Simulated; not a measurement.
The system is NiS.

```
Ni S
1.0
     3.42500    0.00000    0.00000
    -1.71250    2.96614    0.00000
     0.00000    0.00000    5.34000
Ni S
2 2
Direct
  0.00000 0.00000 0.50000
  0.00000 0.00000 0.00000
  0.66667 0.33333 0.75000
  0.33333 0.66667 0.25000
```

```yaml
Program: an electronic-structure code
Task: relaxation of cell and atoms
Functional: BLYP
Potentials_or_basis: built-in PAW
Cutoff: "420 eV (not typed: the program's choice for these potentials)"
k_mesh: 9 × 9 × 5
Occupations: fermi-dirac, width 0.05 eV
Spin: collinear spin, ferromagnetic start
Starting_moments: "[1.0, 1.0, 0.0, 0.0] μB"
```

At the start: volume 13.56 Å³/atom.

Question: Where does the relaxation end?

Answer: It ends after 6 steps and the volume is 14.38 Å³/atom (+6.0 %); space group P6_3/mmc (No. 194, to 0.05 Å); moment 0.00 μB per cell.

Step by step:
| step | energy change (eV) | largest force (eV/Å) | volume (Å³) |
| --- | --- | --- | --- |
| 1 | 0.0000 | 0.0000 | 54.25 |
| 2 | -0.0652 | 0.0000 | 55.98 |
| 3 | -0.0801 | 0.0000 | 57.30 |
| 4 | -0.0804 | 0.0000 | 57.49 |
| 5 | -0.0804 | 0.0000 | 57.51 |
| 6 | -0.0811 | 0.0000 | 57.51 |

Final structure:
```
Ni S
1.0
     3.52360    0.00000    0.00000
    -1.76180    3.05153    0.00000
     0.00000    0.00000    5.34836
Ni S
2 2
Direct
  0.00000 0.00000 0.50000
  0.00000 0.00000 0.00000
  0.66667 0.33333 0.75000
  0.33333 0.66667 0.25000
```

Caveat: the plane-wave basis is chosen anew once the cell has moved, so the energies of steps on either side of that aren't comparable; the PAW data sets come from PBE, with cores solved anew for the run's functional, which leaves a small shift of forces and pressure; the starting moments weren't kept.

The BLYP cell relaxation behind this (4 atoms in its input) needed 25 s of wall time on 2 threads of Arm Neoverse V1, with a peak memory of 0.4 GiB. The command was `dft run input.yaml --threads 2 --pin off --max-ram 5120MiB --backend cpu --events-out ev --progress --plain --runs-dir out`. The host was shared, so the time is rough. The program was a development build.
